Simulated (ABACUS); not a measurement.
Input of an ABACUS 3.10.1 run:

The input INPUT:

```
INPUT_PARAMETERS
suffix              TlCl
calculation         nscf
basis_type          lcao
pseudo_dir          ./
orbital_dir         ./
symmetry            -1
dft_functional      pbe
ecutwfc             100.0
pseudo_rcut         10
nspin               1
nbands              20
ks_solver           scalapack_gvx
smearing_method     fd
smearing_sigma      0.00367493
scf_thr             1e-07
scf_nmax            100
mixing_type         broyden
mixing_beta         0.7
init_chg            file
out_band            1
```

File STRU:

```
ATOMIC_SPECIES
Tl 204.3800 Tl.upf
Cl 35.4500 Cl.upf

NUMERICAL_ORBITAL
Tl_confined-atom_8au_2s2p2d.orb
Cl_confined-atom_7au_2s2p1d.orb

LATTICE_CONSTANT
1.8897261246

LATTICE_VECTORS
3.8340000000 0.0000000000 0.0000000000
0.0000000000 3.8340000000 0.0000000000
0.0000000000 0.0000000000 3.8340000000

ATOMIC_POSITIONS
Direct

Tl
0.0
1
0.0000000000 0.0000000000 0.0000000000 1 1 1

Cl
0.0
1
0.5000000000 0.5000000000 0.5000000000 1 1 1
```

KPT

```
K_POINTS
8
Line
0.00000000 0.00000000 0.00000000 10 // G
0.00000000 0.50000000 0.00000000 10 // X
0.50000000 0.50000000 0.00000000 10 // M
0.00000000 0.00000000 0.00000000 10 // G
0.50000000 0.50000000 0.50000000 10 // R
0.00000000 0.50000000 0.00000000 1 // X
0.50000000 0.50000000 0.00000000 10 // M
0.50000000 0.50000000 0.50000000 1 // R
```

Potentials or basis: PseudoDojo NC SR 0.4.1 PBE standard, DZP LCAO (the cutoffs set its grid).

Run with:

```sh
$ OMP_NUM_THREADS=1 mpirun -np 4 abacus > log
```

(1) What does it give for the band gap along the path?

Answers

(1) 2.11 eV, direct.

Caveat: the atomic orbitals were generated for these runs and aren't a published set; the density is read from an earlier self-consistent run, whose mesh may be coarse; spin-orbit coupling is left out, which moves the levels of the heavy elements; the basis of atomic orbitals isn't converged, which shifts pressures, moduli and gaps.

Cost: the ABACUS run behind this (2 atoms in its input, one SCF iteration) needed 0.58 s of wall time on 4 MPI ranks of Intel Xeon 6975P-C (Granite Rapids). The host was shared with other jobs.
